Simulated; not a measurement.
**Charge transition levels of the Sn on the Mg site in MgS, term by term**

All numbers below come from an electronic-structure code, DFT PBE, scalar-relativistic, plane waves, PAW. (420 eV cutoff, 2×2×2 k-mesh, shifted by half a step, Gaussian smearing of 0.01 eV, collinear spin in charge +1 alone)

Host crystal, relaxed:

```
CELL_PARAMETERS angstrom
0.00000 2.61488 2.61488
2.61488 0.00000 2.61488
2.61488 2.61488 0.00000
ATOMIC_POSITIONS crystal
Mg 0.00000 0.00000 0.00000
S 0.50000 0.50000 0.50000
```

The Sn on the Mg site was set at (0.000, 0.000, 0.000) of the host cell, in a supercell of 32 sites (572 Å³), relaxed at fixed cell in each charge q. The host's Kohn–Sham gap is 2.76 eV and its static dielectric constant 16.4 (mean). For each charge: the supercell's free energy over the neutral one with q electrons exchanged at the valence band top, F(q) − F(0) + qE_v; the image-charge term; and the term that aligns the potential far from the defect with the host's.

```json
{"q": "+2", "F(q) − F(0) + qE_v (eV)": "-2.902", "image charge (eV)": "0.613", "alignment (eV)": "0.493"}
{"q": "+1", "F(q) − F(0) + qE_v (eV)": "-1.382", "image charge (eV)": "0.153", "alignment (eV)": "0.328"}
{"q": "0", "F(q) − F(0) + qE_v (eV)": "0.000", "image charge (eV)": "0.000", "alignment (eV)": "0.000"}
```

Task: Add the terms and find the levels between neighbouring charges, ε(q/q′) = [A(q′) − A(q)]/(q − q′), with and without the two corrections.

Result: A(q): -1.797 eV for +2, -0.901 eV for +1, 0.000 eV for 0.
| level | corrected (eV over E_v) | uncorrected (eV) |
| --- | --- | --- |
| (+2/+1) | 0.90 | 1.52 |
| (+1/0) | 0.90 | 1.38 |

As a check, a point charge in a simple cubic cell of this volume has q²αe²/(2εL) = 0.150 q² eV (e² = 14.40 eV Å, α = 2.837, L = 8.30 Å); the shape of the real cell can change it somewhat. The term grows as q², so it pushes donor levels down and acceptor levels up. The program doubts the alignment for q = +2, +1, so levels beside it are uncertain by about that term.

Task: Which of these charges is lowest with the Fermi level at the valence band top, at mid-gap and at the conduction band bottom?

Result: The line A(q) + qE_F that lies lowest gives the charge: +2 at E_F = 0.00 eV, 0 at E_F = 1.38 eV, 0 at E_F = 2.76 eV. In charge +1 the cell has partly filled levels, from a carrier spread over the host's bands, a defect level that the small cell broadens into a band, or a degenerate defect level that the symmetric start can't split, so the levels beside it are doubtful. Charges beyond those computed could lie lower near the band edges.

Task: The neutral defect forms at 2.90 eV with atoms taken from and returned to the elements. What are the formation energies at those three Fermi levels, and what share of sites would hold the defect at 1200 K with E_F at mid-gap, if the host still stood at that temperature?

Result: E_f = E_f(0) + A(q) + qE_F = 1.11, 2.90, 2.90 eV. In the dilute limit the share is exp(−E_f/k_BT) = exp(−2.903/0.1034) = 6.4×10⁻¹³, leaving out degeneracy and vibrational entropy. Both elements stand at their elemental potentials, a limit that the host or competing compounds often put out of reach. The small cell and the narrow Kohn–Sham gap leave errors of tenths of an eV or more, which change the share by orders of magnitude.

Time and hardware: 7 of the runs behind this (inputs of 2 to 32 atoms) needed 5.3 to 43 s of wall time each (median 22 s), on 1 to 10 threads of Arm Neoverse V1 or Intel Xeon Platinum 8259CL (Skylake/Cascade Lake), where recorded. Among them: PBE single point, 6.3 s on 4 threads; PBE relaxation (3 runs), 22 to 43 s each on 4 threads. Launch command of the longest: `dft run input.yaml --threads 4 --pin off --max-ram 6144MiB --backend cpu --events-out ev --progress --plain --runs-dir out`. Each time covers all that its run computed. Some machines were shared with other jobs. The program was a development build.
